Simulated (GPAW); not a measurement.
# CaF2 (Fluorite) (Fm-3m) in GPAW: a series of runs

The runs below take CaF2 (Fluorite) through band structure, equation of state, with r2SCAN, MS2, vdW-DF2, LDA, PBEsol.

All numbers are computed with GPAW 26.7.0; they aren't measurements. Logs are shortened: lines on timing, memory, paths and dates and some standing lists are left out, and cuts for length are marked. The log counts tension as positive stress, the text compression.

## 1. The crystal as given

It takes space group Fm-3m (No. 225, cubic). The conventional cell has a = 5.462 Å, b = 5.462 Å, c = 5.462 Å, α = 90.00°, β = 90.00°, γ = 90.00°. Ca (site symmetry m-3m) has 8 F at 2.37 Å as nearest neighbours. Around F (site symmetry -43m) lie 4 Ca at 2.37 Å.

## 2. Band structure, r2SCAN

File run.py:

```python
from ase import Atoms
from ase.dft.bandgap import bandgap
from ase.io import write
from ase.units import GPa
from gpaw import GPAW, PW

atoms = Atoms(['Ca', 'F', 'F'],
              cell=[[0.0, 2.731, 2.731],
                    [2.731, 0.0, 2.731],
                    [2.731, 2.731, 0.0]],
              scaled_positions=[[0.0, 0.0, 0.0],
                                [0.75, 0.75, 0.75],
                                [0.25, 0.25, 0.25]],
              pbc=True)

calc = GPAW(mode=PW(800),
            xc='MGGA_X_R2SCAN+MGGA_C_R2SCAN',
            kpts={'size': (7, 7, 7), 'gamma': True},
            occupations={'name': 'fermi-dirac', 'width': 0.05},
            nbands=22,
            convergence={'density': 1e-05, 'energy': 1e-05},
            maxiter=150,
            txt='gpaw.txt')
atoms.calc = calc
energy = atoms.get_potential_energy()
forces = atoms.get_forces()
stress = atoms.get_stress()
calc.write('gs.gpw')
write('result.traj', atoms)
print(f'Energy: {energy:.6f} eV')
print('Forces (eV/A):')
print(forces.round(4))
print('Stress (GPa):', (stress / GPa).round(3))
print('Fermi level:', round(calc.get_fermi_level(), 4), 'eV')
print(f'Gap: {bandgap(calc)[0]:.4f} eV, direct: {bandgap(calc, direct=True)[0]:.4f} eV')

path = atoms.cell.bandpath('GXWKGLUWLK,UX', npoints=80, eps=1e-4)
bs_calc = calc.fixed_density(kpts=path, symmetry='off', nbands=34,
                             convergence={'bands': 'CBM+6.0', 'eigenstates': 1e-6}, txt='bands.txt')
bs = bs_calc.band_structure()
bs.write('bs.json')
print(f'Gap on the path: {bandgap(bs_calc)[0]:.4f} eV')
```

Potentials or basis: GPAW PAW data sets (gpaw-data 1.2.1), pw.

On the command line:

```console
> OMP_NUM_THREADS=1 python run.py
```

gpaw.txt:

```text
__  _  _
 | _ |_)|_||  |
 |__||  | ||/\| - 26.7.0

Input parameters:
  mode=PW(ecut=800.0),
  convergence={'density': 1e-05, 'energy': 1e-05},
  kpts=MonkhorstPack(size=(7, 7, 7), gamma=True),
  maxiter=150,
  nbands=22,
  occupations=Occupations(name='fermi-dirac', width=0.05),
  xc=XC(name='MGGA_X_R2SCAN+MGGA_C_R2SCAN')

Diagonalizing LCAO Hamiltonian
Converting LCAO to pw mode

                    F

           F

       Ca

Atoms  # Å, Bohr magnetons
|   | symbol |        x |        y |        z |    initial magnetic moments |
|---|--------|----------|----------|----------|-----------------------------|
| 0 |     Ca | 0.000000 | 0.000000 | 0.000000 | ( 0.0000,  0.0000,  0.0000) |
| 1 |      F | 4.096500 | 4.096500 | 4.096500 | ( 0.0000,  0.0000,  0.0000) |
| 2 |      F | 1.365500 | 1.365500 | 1.365500 | ( 0.0000,  0.0000,  0.0000) |

Unit cell  # Å
| periodic |        x |        y |        z |  lengths |    angles |
|----------|----------|----------|----------|----------|-----------|
|      yes | 0.000000 | 2.731000 | 2.731000 | 3.862217 | 60.000000 |
|      yes | 2.731000 | 0.000000 | 2.731000 | 3.862217 | 60.000000 |
|      yes | 2.731000 | 2.731000 | 0.000000 | 3.862217 | 60.000000 |

Number of symmetries: 48
Symmetry operations  # r_c * U_cc + t_c -> r_c
|    | kind |            matrix            |
|----|------|------------------------------|
|  0 |  σ   |  1, 0, 0,  1, 0,-1,  1,-1, 0 |
|  1 |  C2  |  1, 0, 0,  1,-1, 0,  1, 0,-1 |
|  2 |  E   |  1, 0, 0,  0, 1, 0,  0, 0, 1 |
|  3 |  σ   |  1, 0, 0,  0, 0, 1,  0, 1, 0 |
|  4 |  C4  |  1, 0,-1,  1, 0, 0,  1,-1, 0 |
|  5 |  S6  |  1, 0,-1,  1,-1, 0,  1, 0, 0 |
|  6 |  σ   |  1, 0,-1,  0, 1,-1,  0, 0,-1 |
|  7 |  C3  |  1, 0,-1,  0, 0,-1,  0, 1,-1 |
|  8 |  S6  |  1,-1, 0,  1, 0, 0,  1, 0,-1 |
|  9 |  C4  |  1,-1, 0,  1, 0,-1,  1, 0, 0 |
| 10 |  C3  |  1,-1, 0,  0,-1, 1,  0,-1, 0 |
| 11 |  σ   |  1,-1, 0,  0,-1, 0,  0,-1, 1 |
| 12 |  σ   |  0, 1, 0,  1, 0, 0,  0, 0, 1 |
| 13 |  C4  |  0, 1, 0,  0, 1,-1, -1, 1, 0 |
| 14 |  C3  |  0, 1, 0,  0, 0, 1,  1, 0, 0 |
| 15 |  S6  |  0, 1, 0, -1, 1, 0,  0, 1,-1 |
| 16 |  C2  |  0, 1,-1,  1, 0,-1,  0, 0,-1 |
| 17 |  σ   |  0, 1,-1,  0, 1, 0, -1, 1, 0 |
| 18 |  S4  |  0, 1,-1,  0, 0,-1,  1, 0,-1 |
| 19 |  C4  |  0, 1,-1, -1, 1, 0,  0, 1, 0 |
| 20 |  C3  |  0, 0, 1,  1, 0, 0,  0, 1, 0 |
| 21 |  σ   |  0, 0, 1,  0, 1, 0,  1, 0, 0 |
| 22 |  S6  |  0, 0, 1,  0,-1, 1, -1, 0, 1 |
| 23 |  C4  |  0, 0, 1, -1, 0, 1,  0,-1, 1 |
| 24 |  S4  |  0, 0,-1,  1, 0,-1,  0, 1,-1 |
| 25 |  C3  |  0, 0,-1,  0, 1,-1,  1, 0,-1 |
| 26 |  C2  |  0, 0,-1,  0,-1, 0, -1, 0, 0 |
| 27 |  S6  |  0, 0,-1, -1, 0, 0,  0,-1, 0 |
| 28 |  S4  |  0,-1, 1,  1,-1, 0,  0,-1, 0 |
| 29 |  C4  |  0,-1, 1,  0, 0, 1, -1, 0, 1 |
| 30 |  C2  |  0,-1, 1,  0,-1, 0,  1,-1, 0 |
| 31 |  σ   |  0,-1, 1, -1, 0, 1,  0, 0, 1 |
| 32 |  C3  |  0,-1, 0,  1,-1, 0,  0,-1, 1 |
| 33 |  S6  |  0,-1, 0,  0, 0,-1, -1, 0, 0 |
| 34 |  S4  |  0,-1, 0,  0,-1, 1,  1,-1, 0 |
| 35 |  C2  |  0,-1, 0, -1, 0, 0,  0, 0,-1 |
| 36 |  C2  | -1, 1, 0,  0, 1, 0,  0, 1,-1 |
| 37 |  S6  | -1, 1, 0,  0, 1,-1,  0, 1, 0 |
| 38 |  S4  | -1, 1, 0, -1, 0, 1, -1, 0, 0 |
| 39 |  C3  | -1, 1, 0, -1, 0, 0, -1, 0, 1 |
| 40 |  S6  | -1, 0, 1,  0, 0, 1,  0,-1, 1 |
| 41 |  C2  | -1, 0, 1,  0,-1, 1,  0, 0, 1 |
| 42 |  C3  | -1, 0, 1, -1, 1, 0, -1, 0, 0 |
| 43 |  S4  | -1, 0, 1, -1, 0, 0, -1, 1, 0 |
| 44 |  C2  | -1, 0, 0,  0, 0,-1,  0,-1, 0 |
| 45 |  i   | -1, 0, 0,  0,-1, 0,  0, 0,-1 |
| 46 |  σ   | -1, 0, 0, -1, 1, 0, -1, 0, 1 |
| 47 |  C2  | -1, 0, 0, -1, 0, 1, -1, 1, 0 |

BZ-sampling:
  Number of BZ points: 343
  Number of IBZ points: 20

  Monkhorst-Pack size: [7, 7, 7]
  Monkhorst-Pack shift: [0, 0, 0]

K-points  # in reciprocal-cell coordinates
|     |                                coordinates |     weight |
|-----|--------------------------------------------|------------|
|   0 | (  0.00000000,   0.00000000,   0.00000000) | 0.00291545 |
|   1 | (  0.14285714,   0.14285714,   0.00000000) | 0.01749271 |
|   2 | (  0.14285714,   0.14285714,   0.14285714) | 0.02332362 |
|   3 | (  0.28571429,   0.14285714,   0.14285714) | 0.03498542 |
|   4 | (  0.28571429,   0.28571429,   0.00000000) | 0.01749271 |
|   5 | (  0.28571429,   0.28571429,   0.14285714) | 0.06997085 |
|   6 | (  0.28571429,   0.28571429,   0.28571429) | 0.02332362 |
|   7 | (  0.42857143,  -0.28571429,  -0.28571429) | 0.03498542 |
|   8 | (  0.42857143,   0.28571429,  -0.42857143) | 0.13994169 |
|   9 | (  0.42857143,   0.28571429,  -0.28571429) | 0.06997085 |
| ... |                                            |            |
|  19 | (  0.42857143,   0.42857143,   0.42857143) | 0.02332362 |

Plane wave coefficients: 2106
Cutoff: 800.0 eV

Spin-components: 1 (collinear spins)
Bands:           22
Projectors:      15
Spin-degeneracy: 2
Datatype:        complex128

Parallelization:
  kpt:    1
  domain: 1
  band:   1

Density:
  Valence electrons: 24.0
  Components: 1
  Grid points: [27 27 27]
  Charge: 0.0  # |e|

Potential:
  Grid points: [27 27 27]

species:
  Ca:
    name:    Calcium
    Z:       20.0
    valence: 10
    core:    10
    charge:  0.0  # [|e|]
    compensation charges:
      type: gauss
      rc: 0.37  # [Å]
      lmax: 2
    cutoffs:
      filter: 2.10  # [Å]
      core: 1.17  # [Å]
    projectors
    | kind |    occ | energy [eV] | rcut [Å] |
    |------|--------|-------------|----------|
    |   3s |  2.000 |     -47.086 |    1.175 |
    |   4s |  2.000 |      -3.766 |    1.175 |
    |   3p |  6.000 |     -28.008 |    1.154 |
    |    p |        |      -0.797 |    1.154 |
    |    d |        |       0.000 |    0.937 |

    Using partial waves for Ca as LCAO basis

  F:
    name:    Fluorine
    Z:       9.0
    valence: 7
    core:    2
    charge:  0.0  # [|e|]
    compensation charges:
      type: gauss
      rc: 0.20  # [Å]
      lmax: 2
    cutoffs:
      filter: 1.14  # [Å]
      core: 0.74  # [Å]
    projectors
    | kind |    occ | energy [eV] | rcut [Å] |
    |------|--------|-------------|----------|
    |   2s |  2.000 |     -29.898 |    0.635 |
    |   2p |  5.000 |     -11.110 |    0.635 |
    |    s |        |      -2.687 |    0.635 |
    |    p |        |      16.102 |    0.635 |
    |    d |        |       0.000 |    0.635 |

    Using partial waves for F as LCAO basis

Reference energy: -23939.030803  # eV

eigensolver:
  PPCG
  Converge bands: occupied
  niter=2

density mixing:
  MSR1-Mixer
  Pratt-step length: 0.05
  Maximum mixing coefficient: 0.75
  Old densities: 10
  SVD Regularization: 0.005
  Good broyden scale: 1.0
  Trust region scale: 1.0
  Backstep threshold: 4.0
  History deletion threshold: 6.0
  Fourier metric: weight=20.0, sigma=0.015

occupation numbers:
  Fermi-Dirac:
    width: 0.0500  # eV

poisson solver:
  ecut: 6400.0  # eV

xc functional:
  name: MGGA_X_R2SCAN+MGGA_C_R2SCAN with 2 nearest neighbor stencil

convergence criteria:
- Maximum integral of absolute [dens]ity change: 1e-05 electrons / valence electron
- Maximum [total energy] change in last 3 cyles: 1e-05 eV / valence electron
- Maximum integral of absolute [eigenst]ate change: 4e-08 eV^2 / valence electron
maximum number of iterations: 150

SCF iterations
|iter     | |      energy | eigst |  dens |
|---------|-|-------------|-------|-------|
|iter:   1| |  -36.440233 | +0.39 |       |
|iter:   2| |  -26.306049 | -1.59 | -1.12 |
|iter:   3| |-22308975.439664 | +6.53 | -1.12 |
|iter:   4| |   41.929457 | +2.44 | +2.34 |
|iter:   5| |  -25.752618 | +2.26 | -0.19 |
|iter:   6| |  -25.709422 | -0.04 | -1.35 |
|iter:   7| |  -25.663058 | -2.16 | -1.61 |
|iter:   8| |  -25.624468 | -2.00 | -1.82 |
|iter:   9| |  -25.628875 | -3.47 | -2.07 |
|iter:  10| |  -25.628932 | -3.43 | -2.61 |
|iter:  11| |  -25.628659 | -4.33 | -2.91 |
|iter:  12| |  -25.628653 | -5.74 | -3.49 |
|iter:  13| |  -25.628653c| -7.51c| -4.38 |
|iter:  14| |  -25.628653c| -7.55c| -4.95 |
|iter:  15| |  -25.628653c| -8.62c| -5.79c|

Converged in 15 steps
Energy contributions relative to reference atoms: (reference = -23939.030803)

Energy contributions:
  Kinetic:          17.996302
  Coulomb:         -15.495701
  Zero:             -0.574846
  External:          0.000000
  Xc:              -27.554408
  Entropy:          -0.000000
  Spinorbit:         0.000000
  ----------------------------
  Free energy:     -25.628653
  Extrapolated:    -25.628653

dipole moment: (-18.039425, -18.039425, -18.039425)  # |e|*Ang

Fermi level: 7.329
Eigenvalues  # (at kpt = [0.000, 0.000, 0.000])
| band index |      eig [eV] | occ [0-2] |
|------------|---------------|-----------|
|          0 |       -36.882 |     2.000 |
|        ... |               |           |
|          4 |       -16.962 |     2.000 |
|          5 |       -16.962 |     2.000 |
|          6 |        -1.698 |     2.000 |
|          7 |        -1.698 |     2.000 |
|          8 |        -1.698 |     2.000 |
|          9 |         0.128 |     2.000 |
|         10 |         0.128 |     2.000 |
|         11 |         0.128 |     2.000 |
|         12 |         8.336 |     0.000 |
|         13 |        10.337 |     0.000 |
|         14 |        10.337 |     0.000 |
|         15 |        12.466 |     0.000 |
|         16 |        12.466 |     0.000 |
|         17 |        12.466 |     0.000 |
|         18 |        18.220 |     0.000 |
|         19 |        18.220 |     0.000 |
|        ... |               |           |
|         21 |        23.874 |     0.000 |

Gap: 7.979 eV
Transition (v -> c):
  (s=0, k=15, n=11, [0.43, 0.43, -0.14]) -> (s=0, k=0, n=12, [0.00, 0.00, 0.00])
Direct/indirect transitions are different
Direct gap: 8.208 eV
Transition at: (s=0, k=0, n=11, [0.00, 0.00, 0.00])

Forces  # eV/Ang
|        x |        y |        z |
|----------|----------|----------|
|  0.00000 |  0.00000 |  0.00000 |  # Ca   0
| -0.00000 | -0.00000 | -0.00000 |  # F    1
| -0.00000 | -0.00000 |  0.00000 |  # F    2

Stress tensor  # eV/Ang^3
|         x |         y |        z |
|-----------|-----------|----------|
|  0.014859 | -0.000000 | 0.000000 |
| -0.000000 |  0.014859 | 0.000000 |
|  0.000000 |  0.000000 | 0.014859 |

# Writing to gs.gpw (mode='')
```

Run time: 3.9 min. Hardware: 1 thread of Arm Neoverse V2, shared host; peak memory 0.38 GiB.

What came out:

```
Free energy             : -25.6287 eV
Pressure                : -2.4 GPa
Band gap on the k mesh  : 7.98 eV, indirect (least direct gap 8.21 eV)
Band gap along the path : 7.95 eV, indirect (least direct gap 8.21 eV)
```

Levels at the corners of the path, in eV from the valence-band top:
```csv
point,band 8,band 9,band 10,band 11,band 12,band 13,band 14,band 15,band 16,band 17
Γ,-2.08,-2.08,-0.26,-0.26,-0.26,7.95,9.95,9.95,12.08,12.08
X,-1.66,-1.66,-0.35,-0.35,0.00,8.74,10.40,10.84,11.71,11.71
W,-2.13,-1.04,-1.04,-0.26,-0.09,9.07,10.50,10.80,10.80,11.73
K,-1.73,-1.51,-0.62,-0.44,-0.09,9.01,10.57,10.58,11.20,11.72
Γ,-2.08,-2.08,-0.26,-0.26,-0.26,7.95,9.95,9.95,12.08,12.08
L,-1.49,-1.27,-1.25,-0.84,-0.84,10.14,10.14,10.62,11.23,11.81
U,-1.73,-1.51,-0.62,-0.44,-0.09,9.01,10.57,10.58,11.20,11.72
W,-2.13,-1.04,-1.04,-0.26,-0.09,9.07,10.50,10.80,10.80,11.73
L,-1.49,-1.27,-1.25,-0.84,-0.84,10.14,10.14,10.62,11.23,11.81
K,-1.73,-1.51,-0.62,-0.44,-0.09,9.01,10.57,10.58,11.20,11.72
U,-1.73,-1.51,-0.62,-0.44,-0.09,9.01,10.57,10.58,11.20,11.72
X,-1.66,-1.66,-0.35,-0.35,0.00,8.74,10.40,10.84,11.71,11.71
```

Caveat: the PAW data sets were made with another functional, which shifts forces and pressure a little. r2SCAN opens gaps a little over a GGA but as a rule still falls short of measured ones.

[end of part 1 of 3]
